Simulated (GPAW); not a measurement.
Runs of GPAW 26.7.0 on In2Au. Symmetry: Fm-3m, No. 225, cubic system. Conventional cell: a = 6.502 Å, b = 6.502 Å, c = 6.502 Å, α = 90.00°, β = 90.00°, γ = 90.00°. Au (site symmetry m-3m) has 8 In at 2.82 Å as nearest neighbours. In (site symmetry -43m) has 4 Au at 2.82 Å as nearest neighbours. 

```csv
task,level,potentials or basis,cell,optimizer,fmax,max steps,convergence,gap on the mesh (eV),pressure (GPa),relaxed volume (Å³/atom)
relaxation of cell and atoms,PBEsol+D3(BJ),"PAW data sets generated in the run's folder for this functional, pw",relaxed,BFGS,0.02 eV/Å,60,density=1e-05 forces=0.0001,none,0.0,22.31
relaxation of cell and atoms,PBEsol+D3,"PAW data sets generated in the run's folder for this functional, pw",relaxed,BFGS,0.02 eV/Å,60,density=1e-05 forces=0.0001,none,0.0,(a)
relaxation of cell and atoms,PBEsol+D3(BJ)+ATM,"PAW data sets generated in the run's folder for this functional, pw",relaxed,BFGS,0.02 eV/Å,60,density=1e-05 forces=0.0001,none,0.1,22.41
relaxation of cell and atoms,PBEsol,"PAW data sets generated in the run's folder for this functional, pw",relaxed,BFGS,0.02 eV/Å,60,density=1e-05 forces=0.0001,none,0.1,23.28
```

Alike in all rows: no spin polarisation; k mesh 7 × 7 × 7; cutoff (eV) 600; smearing fermi-dirac 0.05 eV.

Q: Estimate the missing entries.

A: (a) 22.58.

Caveats: with these Cu and Au data sets, volumes or pressures lay over 1.5 % or 2 GPa off other programs in two to four cells of ten; the real-space grid changes only in steps as the cell moves; pairwise dispersion overbinds metals, which lowers pressure and volume (some runs).

A k mesh can miss the band edges, and the runs leave out spin-orbit coupling on Au, In.

A gap of «none» marks a metal or a gap under the smearing width.

Timing: 4 timed runs behind this (inputs of 3 atoms) needed 1.9 to 2.7 min of wall time each, on one thread of Intel Xeon Platinum 8488C (Sapphire Rapids). For example: PBEsol cell relaxation, 1.9 min; PBEsol+D3 cell relaxation, 2.1 min; PBEsol+D3(BJ) cell relaxation, 2.7 min. The times give a sense of scale, and aren't a controlled comparison. The hosts were shared, so the times are rough.
